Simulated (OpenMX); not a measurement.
# ZrS2 (P-3m1) in OpenMX: a series of runs

Runs on ZrS2. Level: PBE. Tasks: band structure.

All numbers are computed with OpenMX 3.8.5; they aren't measurements. Logs are shortened: lines on timing, memory, paths and dates and some standing lists are left out, and cuts for length are marked.

**Experimental background.**

From “Stress-Tuned Optical Transitions in Layered 1T-MX2 (M= Hf, Zr, Sn; X= S, Se) Crystals”, 2022, arxiv:2210.12074, for a bulk crystal of ZrS2: band gap 1.68 eV (indirect).

The results are compared with them further down.

### 1 Starting point

It takes space group P-3m1 (No. 164, trigonal). Conventional cell: a = 3.691 Å, b = 3.691 Å, c = 6.041 Å, α = 90.00°, β = 90.00°, γ = 120.00°. Zr (site symmetry -3m) is surrounded by 6 S at 2.57 Å. S (site symmetry 3m) has 3 Zr at 2.57 Å as nearest neighbours.

The cell is a database's computed one.

### 2 Band structure, PBE

File ZrS2.dat:

```
System.CurrrentDirectory             ./
System.Name                          ZrS2
DATA.PATH                            ./DFT_DATA13
level.of.stdout                      1
level.of.fileout                     0
Species.Number                       2
<Definition.of.Atomic.Species
  Zr  Zr7.0-s3p2d2           Zr_PBE13
  S   S7.0-s2p2d1f1          S_PBE13
Definition.of.Atomic.Species>

Atoms.Number                         3
Atoms.SpeciesAndCoordinates.Unit     FRAC
<Atoms.SpeciesAndCoordinates
    1  Zr    0.0000000000    0.0000000000    0.0000000000   6.000  6.000
    2  S     0.3333333333    0.6666666667    0.2379099700   3.000  3.000
    3  S     0.6666666667    0.3333333333    0.7620900300   3.000  3.000
Atoms.SpeciesAndCoordinates>

Atoms.UnitVectors.Unit               Ang
<Atoms.UnitVectors
     3.6913825498    0.0000000000    0.0000000000
    -1.8456912749    3.1968310632    0.0000000000
     0.0000000000    0.0000000000    6.0410770100
Atoms.UnitVectors>

scf.XcType                           GGA-PBE
scf.SpinPolarization                 off
scf.ElectronicTemperature            580.226
scf.energycutoff                     400.0
scf.maxIter                          100
scf.EigenvalueSolver                 band
scf.Kgrid                            9 9 5
scf.Mixing.Type                      rmm-diisk
scf.Init.Mixing.Weight               0.05
scf.Min.Mixing.Weight                0.001
scf.Max.Mixing.Weight                0.3
scf.Mixing.History                   25
scf.Mixing.StartPulay                8
scf.criterion                        1.0e-8
scf.stress.tensor                    on
MD.Type                              nomd
Band.dispersion                      on
Band.Nkpath                          9
<Band.kpath
    9   0.000000  0.000000  0.000000    0.500000  0.000000  0.000000  G M
    5   0.500000  0.000000  0.000000    0.333333  0.333333  0.000000  M K
   10   0.333333  0.333333  0.000000    0.000000  0.000000  0.000000  K G
    5   0.000000  0.000000  0.000000    0.000000  0.000000  0.500000  G A
    9   0.000000  0.000000  0.500000    0.500000  0.000000  0.500000  A L
    5   0.500000  0.000000  0.500000    0.333333  0.333333  0.500000  L H
   10   0.333333  0.333333  0.500000    0.000000  0.000000  0.500000  H A
    5   0.500000  0.000000  0.500000    0.500000  0.000000  0.000000  L M
    5   0.333333  0.333333  0.000000    0.333333  0.333333  0.500000  K H
Band.kpath>
```

Potentials or basis: OpenMX 2013 PBE set, Zr7.0-s3p2d2, S7.0-s2p2d1f1, grid cutoff 400 Ry.

Started as:

```bash
$ openmx ZrS2.dat -nt 1 > ZrS2.std
```

ZrS2.out:

```text
Required cutoff energy (Ryd) for 3D-grids = 400.0000
      Used cutoff energy (Ryd) for 3D-grids = 432.6958, 432.6958, 392.5892
  Num. of grids of a-, b-, and c-axes = 40, 40, 72

  Num.Grid1.    40
  Num.Grid2.    40
  Num.Grid3.    72

  Cell_Volume =    481.082568231033 (Bohr^3)
  GridVol     =      0.004176063960 (Bohr^3)
  Cell vectors (bohr) of the grid cell (gtv)
    gtv_a =  0.174392538454,  0.000000000000,  0.000000000000
    gtv_b = -0.087196269227,  0.151028368531,  0.000000000000
    gtv_c =  0.000000000000,  0.000000000000,  0.158555280900
    |gtv_a| =  0.174392538454
    |gtv_b| =  0.174392538453
    |gtv_c| =  0.158555280900

***********************************************************

***********************************************************
                  SCF history at MD= 1
***********************************************************

   SCF=   1  NormRD=  1.000000000000  Uele= -17.588414581433
   SCF=   2  NormRD=  1.427981989449  Uele= -17.641849346471
   SCF=   3  NormRD=  1.380976841798  Uele= -17.649897021146
   SCF=   4  NormRD=  0.687397349418  Uele= -17.774068226122
   SCF=   5  NormRD=  0.375242575492  Uele= -17.812045091313
   SCF=   6  NormRD=  0.252484313487  Uele= -17.802204148099
   SCF=   7  NormRD=  0.177738126133  Uele= -17.790198822493
   SCF=   8  NormRD=  0.127146523926  Uele= -17.781660286839
   SCF=   9  NormRD=  0.009796311153  Uele= -17.766298811693
   SCF=  10  NormRD=  0.012737326048  Uele= -17.757885423793
   SCF=  11  NormRD=  0.001335126909  Uele= -17.761709785408
   SCF=  12  NormRD=  0.000173197432  Uele= -17.761415101420
   SCF=  13  NormRD=  0.000012572224  Uele= -17.761354207350
   SCF=  14  NormRD=  0.000002710937  Uele= -17.761349778498
   SCF=  15  NormRD=  0.000000382511  Uele= -17.761351277992
   SCF=  16  NormRD=  0.000000161399  Uele= -17.761351235818
   SCF=  17  NormRD=  0.000000016580  Uele= -17.761351224729
   SCF=  18  NormRD=  0.000000002054  Uele= -17.761351230287

***********************************************************
        Total energy (Hartree) at MD = 1
***********************************************************

  Uele.        -17.761351230287

  Ukin.         21.947483408958
  UH0.        -813.155715449355
  UH1.           0.022818610002
  Una.         -36.743038538790
  Unl.          11.311066210886
  Uxc0.         -6.504470116707
  Uxc1.         -6.504470116707
  Ucore.       759.955090367461
  Uhub.          0.000000000000
  Ucs.           0.000000000000
  Uzs.           0.000000000000
  Uzo.           0.000000000000
  Uef.           0.000000000000
  UvdW           0.000000000000
  Utot.        -69.671235624252

  Note:

  Utot = Ukin+UH0+UH1+Una+Unl+Uxc0+Uxc1+Ucore+Uhub+Ucs+Uzs+Uzo+Uef+UvdW

  Uene:   band energy
  Ukin:   kinetic energy
  UH0:    electric part of screened Coulomb energy
  UH1:    difference electron-electron Coulomb energy
  Una:    neutral atom potential energy
  Unl:    non-local potential energy
  Uxc0:   exchange-correlation energy for alpha spin
  Uxc1:   exchange-correlation energy for beta spin
  Ucore:  core-core Coulomb energy
  Uhub:   LDA+U energy
  Ucs:    constraint energy for spin orientation
  Uzs:    Zeeman term for spin magnetic moment
  Uzo:    Zeeman term for orbital magnetic moment
  Uef:    electric energy by electric field
  UvdW:   semi-empirical vdW energy

  (see also PRB 72, 045121(2005) for the energy contributions)

  Chemical potential (Hartree)      -0.208719876027

***********************************************************
           Eigenvalues (Hartree) of SCF KS-eq.
***********************************************************

   Chemical Potential (Hatree) =  -0.20871987602732
   Number of States            =  23.99999999999995
   Eigenvalues
              Up-spin           Down-spin

   kloop=0
   k1=  -0.44444 k2=  -0.44445 k3=  -0.40000

    1   -2.02898405471833  -2.02898405471833
    2   -1.22930489521353  -1.22930489521353
    3   -1.22388159203383  -1.22388159203383
    4   -1.22331374733748  -1.22331374733748
[... 46 lines left out ...]
  px          0    0.727202645  0.727202645   1.454405290   0.000000000
  py          0    0.727226116  0.727226116   1.454452231   0.000000000
  pz          0    0.736382137  0.736382137   1.472764274   0.000000000
   sum over m      2.190810897  2.190810897   4.381621795   0.000000000
  px          1    0.005527680  0.005527680   0.011055361   0.000000000
  py          1    0.005520004  0.005520004   0.011040009   0.000000000
  pz          1    0.011791551  0.011791551   0.023583101   0.000000000
   sum over m      0.022839235  0.022839235   0.045678471   0.000000000
   sum over m+mul  2.213650133  2.213650133   4.427300265   0.000000000
  d3z^2-r^2   0    0.010175595  0.010175595   0.020351189   0.000000000
  dx^2-y^2    0    0.007452945  0.007452945   0.014905891   0.000000000
  dxy         0    0.007456107  0.007456107   0.014912213   0.000000000
  dxz         0    0.010049983  0.010049983   0.020099966   0.000000000
  dyz         0    0.010042796  0.010042796   0.020085592   0.000000000
   sum over m      0.045177426  0.045177426   0.090354852   0.000000000
   sum over m+mul  0.045177426  0.045177426   0.090354852   0.000000000
  f5z^2-3r^2  0    0.003911158  0.003911158   0.007822317   0.000000000
  f5xz^2-xr^2 0    0.001771663  0.001771663   0.003543325   0.000000000
  f5yz^2-yr^2 0    0.001765564  0.001765564   0.003531127   0.000000000
  fzx^2-zy^2  0    0.002750209  0.002750209   0.005500417   0.000000000
  fxyz        0    0.002756036  0.002756036   0.005512071   0.000000000
  fx^3-3*xy^2 0   -0.004538484 -0.004538484  -0.009076968   0.000000000
  f3yx^2-y^3  0    0.000390843  0.000390843   0.000781686   0.000000000
   sum over m      0.008806988  0.008806988   0.017613976   0.000000000
   sum over m+mul  0.008806988  0.008806988   0.017613976   0.000000000

    3    S          Up spin      Down spin     Sum           Diff
            multiple
  s           0    0.930327359  0.930327359   1.860654719   0.000000000
   sum over m      0.930327359  0.930327359   1.860654719   0.000000000
  s           1    0.006491176  0.006491176   0.012982352   0.000000000
   sum over m      0.006491176  0.006491176   0.012982352   0.000000000
   sum over m+mul  0.936818535  0.936818535   1.873637070   0.000000000
  px          0    0.727202645  0.727202645   1.454405290   0.000000000
  py          0    0.727226116  0.727226116   1.454452231   0.000000000
  pz          0    0.736382137  0.736382137   1.472764274   0.000000000
   sum over m      2.190810897  2.190810897   4.381621795   0.000000000
  px          1    0.005527680  0.005527680   0.011055361   0.000000000
  py          1    0.005520004  0.005520004   0.011040009   0.000000000
  pz          1    0.011791551  0.011791551   0.023583101   0.000000000
   sum over m      0.022839235  0.022839235   0.045678471   0.000000000
   sum over m+mul  2.213650133  2.213650133   4.427300265   0.000000000
  d3z^2-r^2   0    0.010175595  0.010175595   0.020351189   0.000000000
  dx^2-y^2    0    0.007452945  0.007452945   0.014905891   0.000000000
  dxy         0    0.007456107  0.007456107   0.014912213   0.000000000
  dxz         0    0.010049983  0.010049983   0.020099966   0.000000000
  dyz         0    0.010042796  0.010042796   0.020085592   0.000000000
   sum over m      0.045177426  0.045177426   0.090354852   0.000000000
   sum over m+mul  0.045177426  0.045177426   0.090354852   0.000000000
  f5z^2-3r^2  0    0.003911158  0.003911158   0.007822317   0.000000000
  f5xz^2-xr^2 0    0.001771663  0.001771663   0.003543325   0.000000000
  f5yz^2-yr^2 0    0.001765564  0.001765564   0.003531127   0.000000000
  fzx^2-zy^2  0    0.002750209  0.002750209   0.005500417   0.000000000
  fxyz        0    0.002756036  0.002756036   0.005512071   0.000000000
  fx^3-3*xy^2 0   -0.004538484 -0.004538484  -0.009076968   0.000000000
  f3yx^2-y^3  0    0.000390843  0.000390843   0.000781686   0.000000000
   sum over m      0.008806988  0.008806988   0.017613976   0.000000000
   sum over m+mul  0.008806988  0.008806988   0.017613976   0.000000000

***********************************************************
       xyz-coordinates (Ang) and forces (Hartree/Bohr)
***********************************************************

<coordinates.forces
  3
    1    Zr     0.00000   0.00000   0.00000   0.000000000076  0.000000000000 -0.000000000003
    2     S    -0.00000   2.13122   1.43723   0.000071094024  0.000001326079  0.008704364007
    3     S     1.84569   1.06561   4.60384  -0.000071094099 -0.000001326079 -0.008704364006
coordinates.forces>

***********************************************************
       Fractional coordinates of the final structure
***********************************************************

     1     Zr     0.00000000000000   0.00000000000000   0.00000000000000
     2      S     0.33333333330000   0.66666666670000   0.23790997000000
     3      S     0.66666666670000   0.33333333330000   0.76209003000000
```

It took 2 min on 1 thread of Arm Neoverse V2, shared host; peak memory 0.95 GiB.

Results:

* Free energy: -1895.8509 eV
* Pressure: 2.3 GPa
* Largest force: 0.448 eV/Å
* Band gap on the k mesh: 0.93 eV, indirect (least direct gap 1.48 eV)
* Band gap along the path: 0.90 eV, indirect (least direct gap 1.48 eV)
* Mulliken charges: Zr +0.82; S -0.41 e

Forces on the atoms (eV/Å):
```
Zr   0.000  0.000  0.000
S    0.004  0.000  0.448
S   -0.004  0.000 -0.448
```

Levels at the corners of the path, in eV from the valence-band top:
```tsv
point	band 8	band 9	band 10	band 11	band 12	band 13	band 14	band 15	band 16	band 17
Γ	-2.89	-2.88	-0.08	-0.08	-0.03	1.45	1.45	2.33	4.92	4.93
M	-2.66	-2.56	-2.44	-1.69	-1.22	1.08	3.09	3.36	5.62	6.02
K	-3.37	-3.37	-2.05	-2.04	-1.51	2.09	3.07	3.08	5.05	5.05
Γ	-2.89	-2.88	-0.08	-0.08	-0.03	1.45	1.45	2.33	4.92	4.93
A	-2.86	-2.85	-1.56	-0.17	-0.17	1.42	1.42	2.64	5.23	5.23
L	-3.15	-2.67	-2.29	-1.03	-0.82	0.90	3.08	3.36	5.21	6.23
H	-3.50	-3.12	-1.94	-1.81	-1.81	2.17	2.83	2.84	5.54	5.54
A|L	-2.86	-2.85	-1.56	-0.17	-0.17	1.42	1.42	2.64	5.23	5.23
M|K	-2.66	-2.56	-2.44	-1.69	-1.22	1.08	3.09	3.36	5.62	6.02
H	-3.50	-3.12	-1.94	-1.81	-1.81	2.17	2.83	2.84	5.54	5.54
```

Caveat: Mulliken charges move with the basis; this functional lacks dispersion, which binds the layers, so the pressure and a relaxed spacing across them are unreliable; the basis of atomic orbitals isn't converged, which shifts pressures, moduli and gaps.

### 3 Band structure, PBE, non-collinear spin, zero start, spin-orbit coupling

File ZrS2.dat:

```
System.CurrrentDirectory             ./
System.Name                          ZrS2
DATA.PATH                            ./DFT_DATA13
level.of.stdout                      1
level.of.fileout                     0
Species.Number                       2
<Definition.of.Atomic.Species
  Zr  Zr7.0-s3p2d2           Zr_PBE13
  S   S7.0-s2p2d1f1          S_PBE13
Definition.of.Atomic.Species>

Atoms.Number                         3
Atoms.SpeciesAndCoordinates.Unit     FRAC
<Atoms.SpeciesAndCoordinates
    1  Zr    0.0000000000    0.0000000000    0.0000000000   6.000  6.000     0.00    0.00    0.00    0.00  0  off
    2  S     0.3333333333    0.6666666667    0.2379099700   3.000  3.000     0.00    0.00    0.00    0.00  0  off
    3  S     0.6666666667    0.3333333333    0.7620900300   3.000  3.000     0.00    0.00    0.00    0.00  0  off
Atoms.SpeciesAndCoordinates>

Atoms.UnitVectors.Unit               Ang
<Atoms.UnitVectors
     3.6913825498    0.0000000000    0.0000000000
    -1.8456912749    3.1968310632    0.0000000000
     0.0000000000    0.0000000000    6.0410770100
Atoms.UnitVectors>

scf.XcType                           GGA-PBE
scf.SpinPolarization                 nc
scf.SpinOrbit.Coupling               on
scf.ElectronicTemperature            580.226
scf.energycutoff                     400.0
scf.maxIter                          100
scf.EigenvalueSolver                 band
scf.Kgrid                            7 7 5
scf.Mixing.Type                      rmm-diisk
scf.Init.Mixing.Weight               0.05
scf.Min.Mixing.Weight                0.001
scf.Max.Mixing.Weight                0.3
scf.Mixing.History                   25
scf.Mixing.StartPulay                8
scf.criterion                        1.0e-7
MD.Type                              nomd
Band.dispersion                      on
Band.Nkpath                          9
<Band.kpath
   17   0.000000  0.000000  0.000000    0.500000  0.000000  0.000000  G M
   10   0.500000  0.000000  0.000000    0.333333  0.333333  0.000000  M K
   20   0.333333  0.333333  0.000000    0.000000  0.000000  0.000000  K G
    9   0.000000  0.000000  0.000000    0.000000  0.000000  0.500000  G A
   17   0.000000  0.000000  0.500000    0.500000  0.000000  0.500000  A L
   10   0.500000  0.000000  0.500000    0.333333  0.333333  0.500000  L H
   20   0.333333  0.333333  0.500000    0.000000  0.000000  0.500000  H A
    9   0.500000  0.000000  0.500000    0.500000  0.000000  0.000000  L M
    9   0.333333  0.333333  0.000000    0.333333  0.333333  0.500000  K H
Band.kpath>
```

Potentials or basis: OpenMX 2013 PBE set, Zr7.0-s3p2d2, S7.0-s2p2d1f1, grid cutoff 400 Ry.

Started as:

```bash
$ openmx ZrS2.dat -nt 1 > ZrS2.std
```

Run time: 4.9 min. Hardware: 1 thread of Arm Neoverse V2, shared host; peak memory 1.3 GiB.

Results (log left out):

```
Free energy             : -1895.8349 eV
Largest force           : 0.444 eV/Å
Band gap on the k mesh  : 0.95 eV, indirect (least direct gap 1.45 eV)
Band gap along the path : 0.89 eV, indirect (least direct gap 1.45 eV)
Net moment              : 0.00 μB per cell
Mulliken charges        : Zr +0.82; S -0.41 e
```

Forces on the atoms (eV/Å):
```
Zr   0.000  0.000  0.000
S    0.004  0.000  0.444
S   -0.004  0.000 -0.444
```

Levels at the corners of the path, in eV from the valence-band top:
| point | band 21 | band 22 | band 23 | band 24 | band 25 | band 26 | band 27 | band 28 |
| --- | --- | --- | --- | --- | --- | --- | --- | --- |
| Γ | -0.04 | -0.04 | -0.02 | -0.02 | 1.44 | 1.44 | 1.44 | 1.44 |
| M | -1.70 | -1.70 | -1.22 | -1.22 | 1.07 | 1.07 | 3.07 | 3.07 |
| K | -2.05 | -2.05 | -1.51 | -1.51 | 2.08 | 2.08 | 3.03 | 3.03 |
| Γ | -0.04 | -0.04 | -0.02 | -0.02 | 1.44 | 1.44 | 1.44 | 1.44 |
| A | -0.22 | -0.22 | -0.13 | -0.13 | 1.41 | 1.41 | 1.41 | 1.41 |
| L | -1.05 | -1.05 | -0.81 | -0.81 | 0.89 | 0.89 | 3.06 | 3.06 |
| H | -1.82 | -1.82 | -1.81 | -1.81 | 2.16 | 2.16 | 2.79 | 2.79 |
| A|L | -0.22 | -0.22 | -0.13 | -0.13 | 1.41 | 1.41 | 1.41 | 1.41 |
| M|K | -1.70 | -1.70 | -1.22 | -1.22 | 1.07 | 1.07 | 3.07 | 3.07 |
| H | -1.82 | -1.82 | -1.81 | -1.81 | 2.16 | 2.16 | 2.79 | 2.79 |

Caveat: Mulliken charges move with the basis; total energies with and without spin-orbit coupling shouldn't be compared in this program; this functional lacks dispersion, which binds the layers, so the pressure and a relaxed spacing across them are unreliable; the basis of atomic orbitals isn't converged, which shifts pressures, moduli and gaps.

### 4 For comparison

An earlier run on the cell as given: functional PBE; potentials or basis OpenMX 2013 PBE set, Zr7.0-s3p2d2, S7.0-s2p2d1f1, fixed grid of 40 × 40 × 72 points; k mesh 9 × 9 × 5; occupations fermi-dirac, width 0.05 eV; no spin polarisation.

* Largest force: 0.448 eV/Å
* Band gap on the k mesh: 0.93 eV, indirect (least direct gap 1.48 eV)
* Mulliken charges: Zr +0.82; S -0.41 e

### 5 Against experiment

Step 2. Measured gap of ZrS2: 1.68 eV (indirect; quoted in “Stress-Tuned Optical Transitions in Layered 1T-MX2 (M= Hf, Zr, Sn; X= S, Se) Crystals”, 2022, arxiv:2210.12074). This calculation gives 0.90 eV (-0.78 eV). Spin-orbit coupling on Zr is left out. The value is that of PBE in an atomic basis (OpenMX 2013 PBE set, Zr7.0-s3p2d2, S7.0-s2p2d1f1, grid cutoff 400 Ry), whose error adds to the functional's,, without temperature or zero-point motion. Semilocal functionals fall short of measured gaps as a rule. The cell is a database's relaxed one, not the measured one, which moves gaps too.

Step 3. Against the measured gap of ZrS2, 1.68 eV (indirect; quoted in “Stress-Tuned Optical Transitions in Layered 1T-MX2 (M= Hf, Zr, Sn; X= S, Se) Crystals”, 2022, arxiv:2210.12074), the calculated 0.89 eV is off by -0.79 eV. The value is that of PBE in an atomic basis (OpenMX 2013 PBE set, Zr7.0-s3p2d2, S7.0-s2p2d1f1, grid cutoff 400 Ry), whose error adds to the functional's,, without temperature or zero-point motion. Semilocal functionals fall short of measured gaps as a rule. The cell is a database's relaxed one, not the measured one, which moves gaps too.
